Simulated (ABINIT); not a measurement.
A run of ABINIT 10.8.3 (patched build) is set up as follows.

run.abi

```
# Datasets: ground state, then fixed potential
ndtset 2

# Pseudopotentials
pp_dirpath "./"
pseudos "Ta.GGA_PBE-JTH.xml, C.GGA_PBE-JTH.xml"

# Structure
acell 3.1437967492 3.1437967492 3.1437967492 Angstrom
rprim
     0.0000000000     0.7071067812     0.7071067812
     0.7071067812     0.0000000000     0.7071067812
     0.7071067812     0.7071067812     0.0000000000
ntypat 2
znucl 73 6
natom 2
typat 1 2
xred
     0.0000000000     0.0000000000     0.0000000000
     0.5000000000     0.5000000000     0.5000000000

# Plane-wave basis
ecut 517.016339 eV
pawecutdg 38.0

# Exchange and correlation
ixc 11

# Bands and occupations
occopt 3
tsmear 0.05 eV

# SCF cycle
nstep 100

# Output
iomode 3
prtwf 0
prteig 0
prtebands 0
enunit 1
prtden1 1

# Dataset 1
kptopt1 1
ngkpt1 10 10 10
nshiftk1 1
shiftk1 0.0 0.0 0.0
nband1 13
tolvrs1 1.0e-9

# Dataset 2: bands along G-X-W-K-G-L-U-W-L-K
iscf2 -2
getden2 1
nband2 19
nbdbuf2 4
tolwfr2 1.0e-11
kptopt2 -9
ndivsm2 8
prteig2 1
kptbounds2
     0.0000000000     0.0000000000     0.0000000000
     0.5000000000     0.0000000000     0.5000000000
     0.5000000000     0.2500000000     0.7500000000
     0.3750000000     0.3750000000     0.7500000000
     0.0000000000     0.0000000000     0.0000000000
     0.5000000000     0.5000000000     0.5000000000
     0.6250000000     0.2500000000     0.6250000000
     0.5000000000     0.2500000000     0.7500000000
     0.5000000000     0.5000000000     0.5000000000
     0.3750000000     0.3750000000     0.7500000000
```

Potentials or basis: JTH PAW PBE v2.0.

Command:

```sh
$ abinit run.abi > log 2>&1
```

**Question.** Predict the pressure.

**Answer.** 6.6 GPa.

**Question.** Predict the band gap on the k mesh.

**Answer.** None (metal or under the smearing width).

Levels at the corners of the path, in eV from the Fermi level:
| point | band 5 | band 6 | band 7 | band 8 | band 9 | band 10 | band 11 | band 12 |
| --- | --- | --- | --- | --- | --- | --- | --- | --- |
| Γ | -14.81 | -1.29 | -1.29 | -1.29 | -0.45 | -0.45 | -0.45 | 0.72 |
| X | -12.71 | -4.59 | -4.54 | -1.73 | -1.73 | 2.70 | 4.20 | 4.20 |
| W | -11.81 | -5.27 | -4.97 | -4.97 | 1.68 | 1.68 | 4.21 | 5.08 |
| K | -11.92 | -5.89 | -4.87 | -3.81 | -0.57 | 3.24 | 4.09 | 6.40 |
| Γ | -14.81 | -1.29 | -1.29 | -1.29 | -0.45 | -0.45 | -0.45 | 0.72 |
| L | -10.35 | -8.73 | -5.46 | -5.46 | 2.81 | 2.81 | 3.80 | 5.44 |
| U | -11.92 | -5.89 | -4.87 | -3.81 | -0.57 | 3.24 | 4.09 | 6.40 |
| W | -11.81 | -5.27 | -4.97 | -4.97 | 1.68 | 1.68 | 4.21 | 5.08 |
| L | -10.35 | -8.73 | -5.46 | -5.46 | 2.81 | 2.81 | 3.80 | 5.44 |
| K | -11.92 | -5.89 | -4.87 | -3.81 | -0.57 | 3.24 | 4.09 | 6.40 |

Caveat: spin-orbit coupling is left out, which moves the levels of the heavy elements.

The PBE band structure behind this (2 atoms in its input) took 50 s of wall time on one thread of Intel Xeon Platinum 8259CL (Skylake/Cascade Lake). The host was shared with other jobs, which can slow a run.
